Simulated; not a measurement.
# AlGaN2: an axial (c/a) deformation path

One table from this session's results is given with a row withheld; the runs are named, their logs left out.

Program: an electronic-structure code. Level of theory: DFT LDA, scalar-relativistic, plane waves, PAW. These are calculated values, not measurements.

## Starting point

Symmetry: P3m1, No. 156, trigonal system. Conventional cell: a = 3.145 Å, b = 3.145 Å, c = 5.097 Å, α = 90.00°, β = 90.00°, γ = 120.00°. Around Al (site symmetry 3m) lie 4 N at 1.89 to 1.90 Å. Ga (site symmetry 3m) has 4 N at 1.93 to 1.96 Å as nearest neighbours. Around N (site symmetry 3m) lie 3 Al at 1.90 Å and 1 Ga at 1.96 Å. N (site symmetry 3m) has 1 Al at 1.89 Å and 3 Ga at 1.93 Å as nearest neighbours.

Coordinates:

```xyz
4
Lattice="3.1453 0.0000 0.0000 -1.5726 2.7239 0.0000 0.0000 0.0000 5.0969" Properties=species:S:1:pos:R:3 pbc="T T T"
Al    0.0000    0.0000    5.0931
Ga    1.5726    0.9080    2.5340
N     1.5726    0.9080    0.5699
N     0.0000    0.0000    3.2017
```

It goes back to an entry of the Materials Project, which need not be the stable form.

No relaxation comes first: the listed cell is the starting point.

Set-up of the first run:

The input, input.yaml:

```yaml
crystal:
  lattice:
    - [3.1452826441, 0.0, 0.0]
    - [-1.572641322, 2.7238946719, 0.0]
    - [0.0, 0.0, 5.09689373]
  atoms:
    - { symbol: Al, position: [0.0, 0.0, 0.99926377] }
    - { symbol: Ga, position: [0.6666666667, 0.3333333333, 0.49717421] }
    - { symbol: "N", position: [0.6666666667, 0.3333333333, 0.11180364] }
    - { symbol: "N", position: [0.0, 0.0, 0.62815839] }
basis:
  ecutwfc: 420
kpoints:
  mp_grid: { grid: [12, 12, 6] }
hamiltonian:
  xc: lda
scf:
  occupations: { method: gaussian, width: 0.05 }
output:
  forces: true
  stress: true
  eigenvalues: true
  write_density: true
  write_potential: true
  elf: true
  volumetric_format: npy
```

Run with:

```bash
dft run input.yaml --threads 1 --pin off --max-ram 2560MiB --backend cpu --events-out ev --progress --plain --runs-dir out
```

Among the steps run: The undisturbed cell; ρ = 0.850; Point ρ = 1.200; ρ = 0.920; ρ = 1.100; At ρ = 0.960; At ρ = 1.050; ρ = 0.800; ρ = 1.300.

One of the session's tables, all rows but one given; the rest of the session is left out.

| ρ | ΔE (meV/atom) | pressure (GPa) | gap on the mesh (eV) |
| --- | --- | --- | --- |
| 0.800 | 489.7 | 9.3 | 2.56 |
| 0.850 | 252.8 | 2.2 | 2.67 |
| 0.920 | 64.4 | -3.3 | 2.83 |
| 0.960 | ? | ? | ? |
| 1.000 | 0.0 | -5.0 | 2.89 |
| 1.050 | 19.9 | -4.2 | 2.69 |
| 1.100 | 75.4 | -2.4 | 2.36 |
| 1.200 | 266.5 | 3.6 | 1.37 |
| 1.300 | 533.0 | 11.7 | 0.16 |

Estimate the missing values for ρ = 0.960.

Worked estimate for «ΔE (meV/atom)». A straight line through the neighbours (0.920, 64.4) and (1.000, 0.0) gives 64.4 + (0.0 − 64.4) × (0.960 − 0.920) / (1.000 − 0.920) = 32.2; a parabola fitted to 4 rows on both sides gives 13.7.

**Answer.** ΔE (meV/atom): 15.4; pressure (GPa): -4.7; gap on the mesh (eV): 2.93. In «ΔE (meV/atom)» the line misses by +16.8 and the parabola by -1.7.

Timing: 9 of the runs behind this (LDA single point; inputs of 4 atoms) took 4.3 to 8.1 s of wall time each (median 4.9 s), on one thread of Intel Xeon Platinum 8488C (Sapphire Rapids). The hosts were shared, so the times are rough. The program was a development build.
